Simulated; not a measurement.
MgSe:

```
Se Mg
1.0
     4.22147    0.00000    0.00000
    -2.11073    3.65590    0.00000
     0.00000    0.00000    6.81672
Se Mg
2 2
Direct
  0.33333 0.66667 0.37669
  0.66667 0.33333 0.87669
  0.33333 0.66667 0.99831
  0.66667 0.33333 0.49831
```

The cell comes from a database or a generator and needn't be the stable form of this composition.

Base run:

- Program: an electronic-structure code
- Functional: PBE0
- Potentials or basis: built-in PAW
- Cutoff: 420 eV
- Density cutoff: 1680 eV
- k mesh: 6 × 6 × 4
- Occupations: fixed
- Spin: no spin polarisation

Its results: band gap on the k mesh 4.29 eV, direct; largest force 0.010 eV/Å.

The run is repeated on the same cell with these changes: functional from PBE0 to HSE06; level from pbe0 to hse06. What comes out?

Band gap on the k mesh 3.64 eV, direct; largest force 0.010 eV/Å.

Caveats: the PAW data sets come from PBE, with cores solved anew for the run's functional, which leaves a small shift of forces and pressure.

Not every run made on this cell is shown here.

Wall-clock times with 4 atoms in the input: HSE06 band structure, 50 s; PBE0 band structure, 51 s. They ran on one NVIDIA H100 GPU, with 2 threads of AMD EPYC 7R13 (Zen 3). This isn't a like-for-like benchmark. The hosts were shared with other jobs. The program was a development build.
